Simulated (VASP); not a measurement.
**BN in VASP: how settings move the r2SCAN single point**

Aim: see what changed inputs do to the r2SCAN single point of BN (wurtzite), under -4.0 % equal strain in all directions.

Code: VASP 6.6.1. PAW datasets, plane waves. (Simulation; spin polarisation is off.)

## 1. Starting point

The cell comes from an earlier relaxation with r2SCAN in another program, then strained, with the atoms relaxed again.

Space group P6_3mc (No. 186), hexagonal; conventional cell a = 2.442 Å, c = 4.040 Å, 5.22 Å³ an atom. Around B lie 4 N at 1.50–1.51 Å; around N lie 4 B at 1.50–1.51 Å.

Structure file:

```
CELL_PARAMETERS angstrom
2.44219 0.00000 0.00000
-1.22110 2.11500 0.00000
0.00000 0.00000 4.03950
ATOMIC_POSITIONS crystal
B 0.33333 0.66667 0.00062
B 0.66667 0.33333 0.50062
N 0.33333 0.66667 0.37438
N 0.66667 0.33333 0.87438
```

## 2. The reference run

Input file INCAR:

```
ENCUT = 520.000000
SIGMA = 0.010000
EDIFF = 1.00e-07
ALGO = Normal
METAGGA = R2SCAN
PREC = Accurate
IBRION = -1
ISIF = 2
ISMEAR = 0
NBANDS = 16
NELM = 120
NSW = 0
LASPH = .TRUE.
LCHARG = .FALSE.
LWAVE = .FALSE.
LREAL = .FALSE.
```

Input file KPOINTS:

```
KPOINTS created by Atomic Simulation Environment
0
Gamma
12 12 6
0 0 0
```

Input file POSCAR:

```
B  N
 1.0000000000000000
     2.4421919995580175    0.0000000000000000    0.0000000000000000
    -1.2210959997790087    2.1150003125363579    0.0000000000000000
     0.0000000000000000    0.0000000000000000    4.0395027278000004
 B   N
   2   2
Cartesian
 -0.0000000000000000  1.4100002083575718  0.0024942547555246
  1.2210959997790083  0.7050001041787859  2.0222456186555253
 -0.0000000000000000  1.4100002083575718  1.5123192681694755
  1.2210959997790083  0.7050001041787859  3.5320706320694755
```

A file KPOINTS_OPT adds named points for the levels; it doesn't enter the self-consistent loop.

Potentials: the recommended PBE PAW datasets, 16 valence electrons.

Run with:

```
$ mpirun -np 1 vasp_std
```

## 3. Try 1

Edit INCAR of step 2 so:

```diff
@@ -4,3 +4,2 @@
 ALGO = Normal
-METAGGA = R2SCAN
 PREC = Accurate
@@ -16 +15,2 @@
 LREAL = .FALSE.
+GGA = AM
```

KPOINTS is that of step 2.

POSCAR is that of step 2.

## 4. Try 2

Edit INCAR of step 2 so:

```diff
@@ -10,3 +10,2 @@
 NBANDS = 16
-NELM = 120
 NSW = 0
@@ -16 +15,2 @@
 LREAL = .FALSE.
+NELM = 85
```

Input file KPOINTS:

```
KPOINTS created by Atomic Simulation Environment
0
Gamma
8 8 4
0 0 0
```

POSCAR is that of step 2.

## 5. Try 3

Input file INCAR:

```
ENCUT = 520.000000
EDIFF = 1.00e-07
ALGO = Normal
METAGGA = R2SCAN
PREC = Accurate
IBRION = -1
ISIF = 2
NBANDS = 16
NSW = 0
LASPH = .TRUE.
LCHARG = .FALSE.
LWAVE = .FALSE.
LREAL = .FALSE.
NELM = 93
ISMEAR = 2
SIGMA = 0.8
```

KPOINTS is that of step 2.

POSCAR is that of step 2.

What does the calculation give? Wanted: for each run, changed; ending; energy change; pressure; electronic steps; usable.

The runs gave:

| run | changed | ending | energy change (meV/atom) | pressure (GPa) | gap on the mesh (eV; negative: overlap) | electronic steps | time | usable |
| --- | --- | --- | --- | --- | --- | --- | --- | --- |
| ref. | – | converged | 0 | 61.5 | 5.45 | 15 | 82 s | yes |
| 1 | GGA = AM | converged | – | 57.1 | 4.66 | 13 | 22 s | yes |
| 2 | NELM = 85, mesh 8×8×4 | converged | 0.1 | 61.5 | 5.83 | 15 | 34 s | no |
| 3 | ISMEAR = 2, SIGMA = 0.8 | converged | 0.1 | 61.5 | 5.45 | 15 | 87 s | no |

Of 3 altered inputs, 2 ended normally on a faulty or unsound input, 1 gave usable results.

**Sources of the measured values.**

Q: What are the lattice constants?
A: High-resolution electron microscopy of a relaxed epitaxial film on c-plane sapphire gives approximately a = 2.58 Å and c = 4.29 Å [2]. The c value is unusually long, as bulk samples usually give about 4.2 Å. Zero-point motion lengthens both constants by roughly 0.01 Å over a static calculation, but it is present in film and bulk alike and so doesn't explain the excess.

Q: How stiff is it?
A: A Young's modulus of about 860 GPa is quoted from earlier work on a millimetre-size bulk crystal of 98% purity [2]. Nanoindentation of the sapphire-supported film along [0001], to a depth of only 15 nm, gives 339 GPa [2]. The film value lies even below the modulus of sapphire, roughly 400 GPa, so the substrate alone can't explain it; defects in the film may contribute. The bulk value is the better one for comparison with a perfect crystal.

Q: When does hexagonal BN transform?
A: On compression at room temperature, a Raman frequency drops abruptly near 13 GPa, with small hysteresis [1]. The authors believe that the new phase is wurtzite, citing earlier x-ray work and calculations [1]. This onset need not match a computed enthalpy crossing.

Q: How does the Raman mode then shift?
A: It rises by about 3.8 cm⁻¹/GPa above the transition [1].

Sources

[1] "Comparative High Pressure Raman Study of Boron Nitride Nanotubes and Hexagonal Boron Nitride" (2006, arXiv:cond-mat/0603223)
[2] "Chemically stabilized epitaxial wurtzite-BN thin film" (2018, arXiv:1801.09329)

Timing: 4 timed runs behind this (inputs of 4 atoms) took 22 to 87 s of wall time each, on one MPI rank of Intel Xeon Platinum 8488C. Of these: r2SCAN single point, 82 s. The hosts were shared with other jobs, which can slow a run.
